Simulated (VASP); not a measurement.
# TiTe₂: local potentials

TiTe₂, P-3m1 (no. 164), 3 atoms in the cell. PBE, local potentials; PAW potentials Te, Ti_sv (PBE set).

## Input

INCAR.step1:
```
  PREC = Accurate
  ENCUT = 750
  EDIFF = 1E-6
  ISMEAR = 0
  SIGMA = 0.02
  LASPH = True
  LREAL = False
  ALGO = Normal
  NELM = 120
  LWAVE = True
  LCHARG = False
  NBANDS = 19
  KPAR = 4
  GGA = PE
  LMAXMIX = 4
  LVHAR = True
```

INCAR.step2, as INCAR.step1 but for:
```
- LWAVE = True
- LVHAR = True
+ ISTART = 1
+ LWAVE = False
+ LVTOT = True
```

KPOINTS:
```
Automatic mesh
0
Gamma
  12 12 6
  0 0 0
```

POSCAR:
```
TiTe2
1.0
    3.7770000000      0.0000000000      0.0000000000
   -1.8885000000      3.2709779501      0.0000000000
    0.0000000000      0.0000000000      6.4980000000
Te Ti
2 1
Direct
    0.3333333333      0.6666666667      0.7372000000
    0.6666666667      0.3333333333      0.2628000000
    0.0000000000      0.0000000000      0.0000000000
```

Commands (each step's output is kept before the next begins):
```
cat potpaw_PBE.64/Te/POTCAR potpaw_PBE.64/Ti_sv/POTCAR > POTCAR
cp INCAR.step1 INCAR
mpirun -np 4 vasp_std > vasp.out
cp INCAR.step2 INCAR
mpirun -np 4 vasp_std > vasp.out
```

## Result

- Top filled level over the potential at the emptiest point (eV): -4.35
- Mean exchange-correlation potential (eV): -9.86
- Exchange-correlation potential at the emptiest point (eV): -4.54

Limits: the top filled level is the valence top on the mesh where the run has a gap and the Fermi level where it has none, and both move with the k mesh.

VASP 6.6.1 took 58 s on 4 cores (Intel Xeon Platinum 8488C (Sapphire Rapids)), a shared host.
